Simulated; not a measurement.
## Electric field gradients in BaH₂

The cell is a Materials Project structure (computed, not necessarily an observed phase), atoms as given.

```cif
data_BaH2
_symmetry_space_group_name_H-M 'Pnma'
_symmetry_Int_Tables_number 62
_cell_length_a 6.8428
_cell_length_b 4.1783
_cell_length_c 7.8908
_cell_angle_alpha 90.000
_cell_angle_beta 90.000
_cell_angle_gamma 90.000
loop_
_atom_site_label
_atom_site_type_symbol
_atom_site_symmetry_multiplicity
_atom_site_Wyckoff_symbol
_atom_site_fract_x
_atom_site_fract_y
_atom_site_fract_z
Ba Ba 4 c 0.7605 0.2500 0.3871
H5 H 4 c 0.5282 0.2500 0.6808
H9 H 4 c 0.3549 0.7500 0.9284
```

One atom of each set is listed.

All values are calculated (DFT, r2SCAN, plane waves and PAW, scalar-relativistic, 500 eV cutoff, Γ-centred 4×7×4 k-points, Fermi–Dirac smearing 0.02 eV), not measured.

Conventions: |V_zz| ≥ |V_yy| ≥ |V_xx|, η = (V_xx − V_yy)/V_zz, C_Q = eQV_zz/h.

Ba-137: I = 3/2, Q = 236.0 mb; ²H: I = 1, Q = 2.858 mb. Quadrupole moments are those of Pyykkö's year-2017 table.

Q: What field gradients does the calculation give at each kind of site?

A: 

| site | atoms | first shell | V_zz (10²¹ V/m²) | η | C_Q (MHz) |
| --- | --- | --- | --- | --- | --- |
| Ba | 4 | 9 H at 2.61–3.02 Å | 5.24 | 0.84 | 29.9 |
| H5 | 4 | 5 Ba at 2.81–3.02 Å | -0.028 | 0.36 | -0.002 |
| H9 | 4 | 4 Ba at 2.61–2.65 Å | 0.058 | 0.51 | 0.004 |

Without spin–orbit coupling (the program notes it for Ba) the gradients can shift by some per cent, and by up to a factor of two, as the program warns.

The run took 50 s of wall time (50 s of CPU time) and 0.96 GiB at its peak, on 1 thread of Arm Neoverse V1 (aarch64; 8 cores open to the job, memory cap 2.5 GiB, no GPU), a shared host with a load of 0.9 a core.
